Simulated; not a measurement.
**NaYbS2: computed DOS**

```
CELL_PARAMETERS angstrom
1.95500 1.12872 6.66667
-1.95500 1.12872 6.66667
0.00000 -2.25744 6.66667
ATOMIC_POSITIONS crystal
Na 0.50000 0.50000 0.50000
Yb 0.00000 0.00000 0.00000
S 0.26000 0.26000 0.26000
S 0.74000 0.74000 0.74000
```

The cell is COD entry 1537918, as deposited and not checked against the literature; nothing was relaxed.

Where the f shell is localised, expect the real compound to differ from this run without U.

Spin–orbit coupling is left out, though it moves levels of the heavy atoms by tenths of an eV or more.

All numbers below come from DFT, PBE, all-electron LAPW, scalar-relativistic.

Settings: a Γ-centred 12×12×12 k mesh, Fermi–Dirac smearing of 0.05 eV, basis error target 1 meV/atom, no spin polarisation.

States per eV and cell, averaged over 0.6 eV, from -4.0 to 3.6 eV, with energies (bin centres) from the Fermi level; empty bins are left out. The partial columns, the largest 5 alone, are projections on Löwdin-orthogonalised atomic shells (those that the program's projection atoms carry: the occupied ones and, for some elements, an empty d or f shell; other empty shells have no column), summed over atoms of an element. Weights on diffuse s and p shells depend on that basis and aren't pure angular character.

| E (eV) | total | Yb 4f | S 3p | Yb 5d | Na 3s | Yb 6s |
| --- | --- | --- | --- | --- | --- | --- |
| -3.8 | 0.16 | 0.00 | 0.10 | 0.04 | 0.00 | 0.01 |
| -3.2 | 2.61 | 0.02 | 1.75 | 0.49 | 0.06 | 0.21 |
| -2.6 | 3.42 | 0.03 | 2.63 | 0.42 | 0.14 | 0.08 |
| -2.0 | 3.58 | 0.13 | 2.78 | 0.51 | 0.05 | 0.03 |
| -1.4 | 7.89 | 1.01 | 5.94 | 0.76 | 0.02 | 0.02 |
| -0.8 | 2.34 | 1.01 | 1.27 | 0.04 | 0.00 | 0.00 |
| -0.2 | 22.55 | 20.71 | 1.58 | 0.14 | 0.02 | 0.01 |
| 0.4 | 0.78 | 0.36 | 0.40 | 0.01 | 0.00 | 0.00 |
| 2.8 | 0.16 | 0.00 | 0.02 | 0.12 | 0.01 | 0.01 |
| 3.4 | 1.12 | 0.00 | 0.13 | 0.78 | 0.07 | 0.06 |

Problem. Which of the resolved shells contributes most within 0.3 eV of the Fermi level?

Solution. Yb 4f, with 80 % of all states there; S 3p follows with 18 %.

Problem. Where is the centre of the filled Yb 4f states between -14 eV and the top of the filled states?

Solution. -0.41 eV from the Fermi level.

Time and hardware: the run behind this (4 atoms in its input) needed 1.7 min of wall time on one thread (processor not recorded). The program was a development build.
